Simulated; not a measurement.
## ZrSeS: input, output and frames of a trajectory

Method: DFT PBE+D3(BJ), scalar-relativistic, plane waves, PAW. Cutoff 420 eV, shifted (0.5, 0.5, 0.5 steps) 2×2×2 k-points, Fermi–Dirac smearing of 0.22 eV. The mesh is coarse. No spin polarisation.

18 atoms, starting at 1.10 times the perfect crystal's volume (space group P3m1, the cell as given, not relaxed at this level); Langevin thermostat at 2600 K (friction 0.005 fs⁻¹), fixed cell; 32 steps of 6 fs. The run is short and not equilibrated. The time step is on the long side.

The run converged.

Command:
```bash
dft run input.yaml --threads 4 --pin off --max-ram 5120MiB --backend cpu --events-out ev --progress --plain --runs-dir out
```

Input:
```yaml
crystal:
  lattice:
    - [-1.9355375181, 3.3524493213, -6.4360816325]
    - [-3.8710750362, -6.7048986426, 0.0]
    - [-5.8066125543, 3.3524493213, 6.4360816325]
  atoms:
    - { symbol: Zr, position: [0.2138825222, 0.5534706306, 0.2263920722] }
    - { symbol: Zr, position: [0.5472158556, 0.3868039639, 0.5597254056] }
    - { symbol: Zr, position: [0.8805491889, 0.2201372972, 0.8930587389] }
    - { symbol: Zr, position: [0.2138825222, 0.0534706306, 0.2263920722] }
    - { symbol: Zr, position: [0.5472158556, 0.8868039639, 0.5597254056] }
    - { symbol: Zr, position: [0.8805491889, 0.7201372972, 0.8930587389] }
    - { symbol: Se, position: [0.9421921578, 0.4855480394, 0.6955705878] }
    - { symbol: Se, position: [0.2755254911, 0.3188813728, 0.0289039211] }
    - { symbol: Se, position: [0.6088588244, 0.1522147061, 0.3622372544] }
    - { symbol: Se, position: [0.9421921578, 0.9855480394, 0.6955705878] }
    - { symbol: Se, position: [0.2755254911, 0.8188813728, 0.0289039211] }
    - { symbol: Se, position: [0.6088588244, 0.6522147061, 0.3622372544] }
    - { symbol: S, position: [0.1772586467, 0.7943146617, 0.4113706767] }
    - { symbol: S, position: [0.51059198, 0.627647995, 0.74470401] }
    - { symbol: S, position: [0.8439253133, 0.4609813283, 0.0780373433] }
    - { symbol: S, position: [0.1772586467, 0.2943146617, 0.4113706767] }
    - { symbol: S, position: [0.51059198, 0.127647995, 0.74470401] }
    - { symbol: S, position: [0.8439253133, 0.9609813283, 0.0780373433] }
basis:
  ecutwfc: 420
kpoints:
  mp_grid: { grid: [2, 2, 2], shift: [0.5, 0.5, 0.5] }
hamiltonian:
  xc: pbe
  dispersion: d3bj
scf:
  occupations: { method: fermi_dirac, width: 0.2241 }
  lower_state_search: "off"
  convergence: { dr2_threshold: 1.0e-07 }
output:
  forces: true
  stress: true
md:
  timestep: 6.0
  n_steps: 32
  ensemble: nvt_langevin
  temperature: 2600.0
  initial_velocities: maxwell_boltzmann
  seed: 5312
  friction: 0.005
```

Output (its end):
```
...
SCF converged after 9 iterations
Free energy (F): -63356.805869 eV
Harris-Foulkes:  -63356.805869 eV  (|F-HF|=8.60e-9)
Internal energy: -63356.288548 eV  (E = F + TS)
E sigma→0 (E₀):  -63356.547208 eV
Entropy (-TS):   -0.517321 eV (-28.740 meV/atom)
Fermi energy:    6.571228 eV
--- Per-component energies (eV) ---
  E_band       = -3543.894653
  E_kinetic    = 3327.300677
  E_local      = -25131.174773  (includes V_loc(G=0)·N_el)
  E_nonlocal   = -2932.582756
  E_hartree    = 11317.588684
  E_xc         = -2172.175121
  E_vxc        = -2250.598610  (∫ρ·V_xc dr)
  E_paw        = -32789.172890  (= ΣΔE_a)
  E_vpaw       = 807.986245  (= ΣTr[D̂ρ^β])
  E_aug_tail   = -0.003405  (compensation charges beyond the density's cutoff)
  E_ewald      = -14970.420769
  E_disp       = -5.648197  (pairwise vdW)
  E_smearing   = -0.517321  (= −TS)
  E_closure    = 0.000000  (closes the sum)
  Σ components = -63356.805869   (vs F -63356.805869, Δ=0.00e0)
--- Forces (eV/Å), atoms counted from 1 ---
  atom   1  Zr    -1.68057319     0.14524500    -0.74991269
  atom   2  Zr    -2.28807010    -1.41484394     0.50291765
  atom   3  Zr    -0.31992979    -0.81687773     0.48139198
  atom   4  Zr    -0.97722516     0.40631607     0.49083277
  atom   5  Zr     1.97430197    -0.66760933     0.14876081
  atom   6  Zr     0.94090895    -1.35239193    -0.30853418
  atom   7  Se    -1.14474619    -1.39517580    -0.02256160
  atom   8  Se    -1.30091995    -0.03288986     0.37295157
  atom   9  Se     1.36240379     0.25472486     0.40392402
  atom  10  Se    -0.14443634     0.51876862    -1.50700444
  atom  11  Se     1.19192909    -0.49822808     0.76037171
  atom  12  Se     0.51679078     0.54873235     1.44008267
  atom  13  S      0.06316557     0.21180675    -2.43488890
  atom  14  S      0.14446774     1.49155044     0.28379338
  atom  15  S      0.06159332     0.48822521    -0.01901435
  atom  16  S      0.33448960     1.24415178    -0.09481336
  atom  17  S      0.32244449    -0.11672763    -1.10559222
  atom  18  S      0.94347231     0.98522818     1.35740095
  max |Σ_I F_I| component: 1.06e-4 eV/Å
--- Stress (GPa, compression-positive) ---
       -4.916300      -0.076663       0.506471
       -0.076663      -4.032098       2.172018
        0.506472       2.172018      -3.800409
  P = ⅓ Tr σ = -4.2496 GPa (-42.496 kbar)
--- MD trajectory: 32 steps, t = 0.0 → 192.0 fs ---
  final state: T = 2590.9 K   F+E_penalty+E_count = -63356.80586892 eV   E_kin = 6.028189 eV
```

Frames along the run (Å, eV/Å; dE is the potential energy from the first frame):

```xyz
18
Lattice="-1.936 3.352 -6.436 -3.871 -6.705 0.000 -5.807 3.352 6.436" Properties=species:S:1:pos:R:3:forces:R:3 pbc="T T T" time_fs=0.00 dE_eV=0.0000 T_K=2456
Zr   -3.871   -2.235    0.081   -0.013    0.005    0.105
Zr   -5.807    1.117    0.081   -0.013    0.005    0.105
Zr   -7.742    4.470    0.081   -0.013    0.005    0.105
Zr   -1.936    1.117    0.081   -0.013    0.005    0.105
Zr   -7.742   -2.235    0.081   -0.013    0.005    0.105
Zr   -9.678    1.117    0.081   -0.013    0.005    0.105
Se   -7.742    2.235   -1.587   -0.007    0.001    0.751
Se   -1.936   -1.117   -1.587   -0.007    0.001    0.751
Se   -3.871    2.235   -1.587   -0.007    0.001    0.751
Se   -9.678   -1.117   -1.587   -0.007    0.001    0.751
Se   -3.871   -4.470   -1.587   -0.007    0.001    0.751
Se   -5.807   -1.117   -1.587   -0.007    0.001    0.751
S    -5.807   -3.352    1.507    0.020   -0.007   -0.856
S    -7.742    0.000    1.507    0.020   -0.007   -0.856
S    -3.871    0.000   -4.929    0.020   -0.007   -0.856
S    -3.871    0.000    1.507    0.020   -0.007   -0.856
S    -5.807    3.352    1.507    0.020   -0.007   -0.856
S    -5.807   -3.352   -4.929    0.020   -0.007   -0.856
18
Lattice="-1.936 3.352 -6.436 -3.871 -6.705 0.000 -5.807 3.352 6.436" Properties=species:S:1:pos:R:3:forces:R:3 pbc="T T T" time_fs=18.00 dE_eV=1.4492 T_K=2276
Zr   -3.809   -2.175    0.043   -0.143    0.012    0.277
Zr   -5.693    1.035    0.056   -0.844    0.193    0.783
Zr   -7.757    4.599    0.004   -0.036   -0.819    0.091
Zr   -1.819    1.218    0.112   -0.531   -1.350   -0.628
Zr   -7.734   -2.181    0.230   -0.709    0.082   -0.056
Zr   -9.753    1.269   -0.016    1.341   -0.815    0.967
Se   -7.762    2.298   -1.472    0.289   -0.574   -0.066
Se   -2.129   -1.267   -1.634    0.995    0.666    0.164
Se   -3.975    2.135   -1.489    1.010    0.524    0.063
Se   -9.767   -1.233   -1.580    0.817    0.366    0.481
Se   -3.704   -4.503   -1.633   -1.441    0.177    0.079
Se   -5.837   -1.163   -1.721   -0.148   -0.082    1.811
S    -5.827   -3.569    1.496    0.042    1.386   -0.095
S    -7.862    0.250    1.622    0.534   -1.291   -1.535
S    -3.816    0.052   -5.063   -0.554   -0.105    0.051
S    -3.715   -0.098    1.545   -0.465    0.122   -0.980
S    -5.717    3.233    1.514    0.040    0.517   -0.809
S    -5.795   -3.489   -4.935   -0.197    0.991   -0.598
18
Lattice="-1.936 3.352 -6.436 -3.871 -6.705 0.000 -5.807 3.352 6.436" Properties=species:S:1:pos:R:3:forces:R:3 pbc="T T T" time_fs=36.00 dE_eV=4.2548 T_K=1532
Zr   -3.752   -2.184    0.033   -1.885   -0.242    0.526
Zr   -5.622    0.952    0.039   -1.595   -0.357    1.377
Zr   -7.807    4.735   -0.086   -0.818   -1.667    0.117
Zr   -1.717    1.290    0.113   -0.900   -2.999   -1.886
Zr   -7.752   -2.102    0.347   -0.745    0.228   -0.387
Zr   -9.783    1.335   -0.107    2.931   -2.147    2.289
Se   -7.666    2.369   -1.335    0.121   -1.023   -0.621
Se   -2.300   -1.364   -1.671    2.479    1.441   -1.338
Se   -3.972    2.018   -1.345    1.939    1.298   -1.366
Se   -9.835   -1.319   -1.592    1.594    0.843   -0.095
Se   -3.548   -4.493   -1.657   -3.295    0.755   -1.913
Se   -5.891   -1.212   -1.790   -0.299    0.069    2.233
S    -5.809   -3.656    1.449   -0.203    3.085    1.380
S    -7.965    0.382    1.659    0.838   -1.923   -1.517
S    -3.948    0.034   -5.213    0.670   -0.031    1.504
S    -3.555   -0.192    1.473   -0.865    0.716   -0.272
S    -5.647    3.228    1.415   -0.129    0.578   -0.072
S    -5.871   -3.506   -4.967    0.162    1.374    0.039
18
Lattice="-1.936 3.352 -6.436 -3.871 -6.705 0.000 -5.807 3.352 6.436" Properties=species:S:1:pos:R:3:forces:R:3 pbc="T T T" time_fs=54.00 dE_eV=4.5093 T_K=1764
Zr   -3.711   -2.223    0.015   -3.531   -0.069    0.584
Zr   -5.590    0.856    0.106   -1.209   -0.394    0.836
Zr   -7.897    4.789   -0.166   -0.926   -1.239    0.385
Zr   -1.695    1.267    0.098   -1.623    0.666   -0.566
Zr   -7.853   -1.996    0.429    0.443   -0.187   -0.795
Zr   -9.724    1.296   -0.102    1.355   -1.323    0.343
Se   -7.577    2.454   -1.214   -0.221   -1.595   -0.940
Se   -2.372   -1.425   -1.753    2.883    1.741   -1.707
Se   -3.925    1.968   -1.220    1.464    1.317   -1.870
Se   -9.865   -1.405   -1.616    1.656    1.239   -0.093
Se   -3.524   -4.487   -1.771   -2.134   -0.056   -0.453
Se   -5.995   -1.318   -1.759   -0.074    0.534    2.245
S    -5.853   -3.453    1.540    0.236    0.470   -0.790
S    -7.915    0.402    1.552    0.593   -1.773   -0.715
S    -4.048   -0.043   -5.256    1.615   -0.023    2.356
S    -3.497   -0.153    1.400   -1.014    0.281    0.110
S    -5.624    3.240    1.350   -0.653    0.222    0.558
S    -5.987   -3.398   -5.019    1.142    0.191    0.511
18
Lattice="-1.936 3.352 -6.436 -3.871 -6.705 0.000 -5.807 3.352 6.436" Properties=species:S:1:pos:R:3:forces:R:3 pbc="T T T" time_fs=72.00 dE_eV=4.5402 T_K=1769
Zr   -3.710   -2.223   -0.016   -2.599   -1.098    1.196
Zr   -5.643    0.696    0.219    0.904    0.866   -0.976
Zr   -8.015    4.760   -0.167   -0.238   -0.411    0.288
Zr   -1.718    1.258    0.040   -1.162    1.915   -0.482
Zr   -7.971   -1.909    0.426    0.703   -2.157   -0.931
Zr   -9.605    1.215   -0.098   -0.647    0.405   -1.049
Se   -7.484    2.497   -1.123   -0.300   -2.052   -1.339
Se   -2.403   -1.416   -1.849    2.488    1.356   -1.048
Se   -3.830    2.008   -1.138   -0.364    0.790   -1.312
Se   -9.853   -1.431   -1.641    0.971    1.282    0.548
Se   -3.552   -4.536   -1.905   -0.998   -0.349    1.198
Se   -6.064   -1.388   -1.601    0.250    0.811    1.408
S    -5.912   -3.078    1.630    0.527   -0.717   -1.390
S    -7.758    0.357    1.354   -0.673   -0.751    1.399
S    -3.978   -0.087   -5.146    0.431    0.309    0.590
S    -3.530   -0.115    1.309   -0.392   -0.119    0.667
S    -5.699    3.195    1.344   -0.398    0.329    0.408
S    -5.960   -3.320   -5.106    1.497   -0.409    0.825
18
Lattice="-1.936 3.352 -6.436 -3.871 -6.705 0.000 -5.807 3.352 6.436" Properties=species:S:1:pos:R:3:forces:R:3 pbc="T T T" time_fs=90.00 dE_eV=5.5159 T_K=1491
Zr   -3.787   -2.300   -0.054   -0.846   -0.586    1.191
Zr   -5.693    0.547    0.261    4.709    2.570   -2.601
Zr   -8.167    4.737   -0.166    0.610    0.643    0.774
Zr   -1.790    1.304   -0.064    1.049    0.126    0.920
Zr   -7.995   -1.888    0.407   -0.592   -2.882   -0.245
Zr   -9.508    1.179   -0.180   -1.920    0.521   -0.538
Se   -7.466    2.501   -1.076    0.186   -1.481   -1.493
Se   -2.394   -1.371   -1.955    1.462    0.761    0.496
Se   -3.766    2.061   -1.118   -2.115    1.002   -1.690
Se   -9.829   -1.388   -1.639    0.672    1.223    0.812
Se   -3.599   -4.563   -1.937   -0.778   -0.061    1.365
Se   -6.100   -1.405   -1.369    0.578    0.445   -0.981
S    -5.900   -2.868    1.587    0.689   -1.102   -0.824
S    -7.621    0.357    1.227   -4.459   -0.549    3.832
S    -3.904    0.011   -4.998   -0.170    0.042   -0.995
S    -3.604   -0.072    1.334    0.522   -0.634    0.324
S    -5.800    3.224    1.355    0.055    0.373    0.022
S    -5.784   -3.222   -5.137    0.346   -0.412   -0.368
18
Lattice="-1.936 3.352 -6.436 -3.871 -6.705 0.000 -5.807 3.352 6.436" Properties=species:S:1:pos:R:3:forces:R:3 pbc="T T T" time_fs=102.00 dE_eV=5.6866 T_K=1199
Zr   -3.841   -2.374   -0.074    0.317   -0.321    1.063
Zr   -5.654    0.473    0.252    2.524    3.881   -0.735
Zr   -8.250    4.734   -0.165    1.231    0.686    0.916
Zr   -1.793    1.347   -0.122    1.821   -0.757    1.551
Zr   -7.984   -1.890    0.410   -1.970   -2.805    0.309
Zr   -9.485    1.175   -0.258   -2.292   -0.136   -0.118
Se   -7.480    2.466   -1.077    0.553   -0.521   -1.448
Se   -2.360   -1.348   -2.004    0.980    0.557    1.085
Se   -3.750    2.085   -1.127   -2.887    1.023   -1.886
Se   -9.838   -1.324   -1.615    0.656    1.078    0.662
Se   -3.639   -4.550   -1.892   -0.941    0.182    0.850
Se   -6.093   -1.393   -1.223    0.636   -0.204   -3.288
S    -5.889   -2.809    1.485    0.840   -1.572    0.072
S    -7.708    0.348    1.238   -2.036   -0.277    2.862
S    -3.916    0.085   -4.928   -0.220    0.110   -1.442
S    -3.634   -0.078    1.355    1.039   -0.639    0.296
S    -5.857    3.278    1.346    0.195    0.287   -0.084
S    -5.661   -3.129   -5.150   -0.446   -0.572   -0.663
18
Lattice="-1.936 3.352 -6.436 -3.871 -6.705 0.000 -5.807 3.352 6.436" Properties=species:S:1:pos:R:3:forces:R:3 pbc="T T T" time_fs=120.00 dE_eV=4.9836 T_K=1397
Zr   -3.903   -2.445   -0.046    1.391    0.343    0.831
Zr   -5.560    0.479    0.185   -0.077    3.881    1.548
Zr   -8.353    4.768   -0.129    2.302    0.354    0.202
Zr   -1.753    1.356   -0.166    0.694   -0.997    1.644
Zr   -8.027   -1.956    0.423   -1.805   -1.152    0.603
Zr   -9.533    1.196   -0.354   -0.962   -0.978    0.986
Se   -7.502    2.394   -1.137    0.610    0.478   -1.003
Se   -2.263   -1.284   -2.039    0.495    0.474    1.485
Se   -3.795    2.106   -1.177   -1.912    0.528   -1.161
Se   -9.866   -1.174   -1.575    0.623    0.417    0.360
Se   -3.725   -4.465   -1.792   -0.878    0.132   -0.355
Se   -6.043   -1.431   -1.148   -0.040    0.072   -3.927
S    -5.828   -2.841    1.382    0.094   -2.117    0.952
S    -7.900    0.298    1.468    0.624   -0.613   -0.212
S    -3.926    0.178   -4.974   -0.213   -0.282   -0.698
S    -3.638   -0.191    1.469    0.428    0.128   -0.576
S    -5.867    3.338    1.383    0.045   -0.031   -0.039
S    -5.552   -3.018   -5.144   -1.418   -0.637   -0.640
18
Lattice="-1.936 3.352 -6.436 -3.871 -6.705 0.000 -5.807 3.352 6.436" Properties=species:S:1:pos:R:3:forces:R:3 pbc="T T T" time_fs=138.00 dE_eV=4.2599 T_K=1991
Zr   -3.874   -2.515    0.017    0.858    2.352    0.503
Zr   -5.512    0.612    0.116   -0.318    1.082    1.434
Zr   -8.340    4.804   -0.116    2.615    0.192    0.015
Zr   -1.705    1.367   -0.126   -1.277   -0.896    1.541
Zr   -8.139   -2.056    0.433    0.383    0.330    0.141
Zr   -9.625    1.192   -0.418    0.683    0.298    2.026
Se   -7.519    2.402   -1.212    0.046    0.115   -0.459
Se   -2.121   -1.206   -1.999    0.028    0.465    1.122
Se   -3.904    2.136   -1.295   -0.229    0.097   -0.220
Se   -9.860   -1.022   -1.476    0.486   -1.242   -0.786
Se   -3.852   -4.370   -1.721   -0.119   -0.492   -1.622
Se   -5.979   -1.465   -1.229   -0.237    1.315   -1.571
S    -5.748   -3.071    1.316   -1.105   -2.004    0.951
S    -7.992    0.181    1.709    0.617   -0.676   -1.859
S    -3.903    0.203   -5.056    0.077   -0.994    0.387
S    -3.647   -0.336    1.565   -0.476    1.066   -1.322
S    -5.897    3.419    1.524   -0.403   -0.561    0.138
S    -5.563   -3.025   -5.168   -1.629   -0.446   -0.420
18
Lattice="-1.936 3.352 -6.436 -3.871 -6.705 0.000 -5.807 3.352 6.436" Properties=species:S:1:pos:R:3:forces:R:3 pbc="T T T" time_fs=156.00 dE_eV=3.9639 T_K=2403
Zr   -3.812   -2.528    0.088   -0.918    2.868   -0.192
Zr   -5.443    0.795    0.067   -1.141   -0.982    1.031
Zr   -8.250    4.810   -0.118    1.966   -0.577   -0.472
Zr   -1.719    1.373   -0.037   -1.887   -2.469   -1.360
Zr   -8.245   -2.155    0.434    1.302    0.728   -0.448
Zr   -9.710    1.236   -0.413    1.391    1.117    1.658
Se   -7.504    2.410   -1.304   -0.626   -0.379   -0.046
Se   -1.977   -1.136   -1.954   -0.499    0.209    0.769
Se   -4.027    2.182   -1.457    0.680    0.185    0.127
Se   -9.825   -0.979   -1.393    0.497   -1.837   -1.458
Se   -3.996   -4.269   -1.750    0.468   -0.994   -1.179
Se   -5.919   -1.429   -1.378    0.009    1.375    0.415
S    -5.686   -3.523    1.312   -0.875    1.387    2.023
S    -8.013    0.011    1.668    0.213   -0.139   -1.438
S    -3.845    0.198   -5.087    0.276   -1.561    0.841
S    -3.726   -0.487    1.584   -0.616    1.781   -1.072
S    -5.946    3.393    1.677   -0.202   -0.688   -0.200
S    -5.758   -3.153   -5.313   -0.038   -0.024    1.000
18
Lattice="-1.936 3.352 -6.436 -3.871 -6.705 0.000 -5.807 3.352 6.436" Properties=species:S:1:pos:R:3:forces:R:3 pbc="T T T" time_fs=174.00 dE_eV=4.6785 T_K=2242
Zr   -3.785   -2.461    0.138   -1.755    1.146   -0.645
Zr   -5.425    0.927    0.030   -2.006   -1.579    0.923
Zr   -8.110    4.759   -0.127    0.842   -2.919   -0.951
Zr   -1.752    1.304   -0.030   -2.698   -1.411   -3.602
Zr   -8.293   -2.224    0.429    1.230   -0.991   -0.889
Zr   -9.715    1.313   -0.372    1.245    0.298    0.718
Se   -7.512    2.408   -1.448   -0.956   -0.944    0.142
Se   -1.824   -1.098   -1.892   -1.264    0.100    0.195
Se   -4.156    2.214   -1.585    1.327    0.412    0.014
Se   -9.761   -1.029   -1.357    0.140   -0.708   -1.417
Se   -4.148   -4.220   -1.797    1.040   -0.867   -0.070
Se   -5.887   -1.373   -1.530    0.260    0.953    1.137
S    -5.739   -3.799    1.485   -0.152    2.939    1.879
S    -7.980   -0.153    1.400    0.202    1.847    0.351
S    -3.809    0.043   -5.086    0.087   -1.034    0.083
S    -3.920   -0.548    1.564   -0.253    1.931   -0.329
S    -6.014    3.289    1.754    0.286   -0.387   -0.925
S    -6.065   -3.357   -5.384    2.425    1.215    3.386
18
Lattice="-1.936 3.352 -6.436 -3.871 -6.705 0.000 -5.807 3.352 6.436" Properties=species:S:1:pos:R:3:forces:R:3 pbc="T T T" time_fs=192.00 dE_eV=4.3806 T_K=2591
Zr   -3.826   -2.334    0.142   -1.681    0.145   -0.750
Zr   -5.485    1.028    0.027   -2.288   -1.415    0.503
Zr   -7.921    4.594   -0.185   -0.320   -0.817    0.481
Zr   -1.840    1.221   -0.136   -0.977    0.406    0.491
Zr   -8.283   -2.329    0.383    1.974   -0.668    0.149
Zr   -9.734    1.428   -0.351    0.941   -1.352   -0.309
Se   -7.526    2.418   -1.589   -1.145   -1.395   -0.023
Se   -1.752   -1.054   -1.848   -1.301   -0.033    0.373
Se   -4.226    2.249   -1.692    1.362    0.255    0.404
Se   -9.703   -1.166   -1.360   -0.144    0.519   -1.507
Se   -4.279   -4.221   -1.867    1.192   -0.498    0.760
Se   -5.897   -1.324   -1.625    0.517    0.549    1.440
S    -5.843   -3.777    1.857    0.063    0.212   -2.435
S    -7.966   -0.132    1.211    0.144    1.492    0.284
S    -3.902   -0.209   -5.098    0.062    0.488   -0.019
S    -4.151   -0.459    1.555    0.334    1.244   -0.095
S    -6.077    3.185    1.700    0.322   -0.117   -1.106
S    -6.186   -3.491   -5.270    0.943    0.985    1.357
```

Wall-clock times with 18 atoms in the input: PBE+D3(BJ) single point, 3 s; PBE+D3(BJ) dynamics run, 2 min. They ran on 4 threads (processor not recorded). Each time covers all that its run computed. The program was a development build.
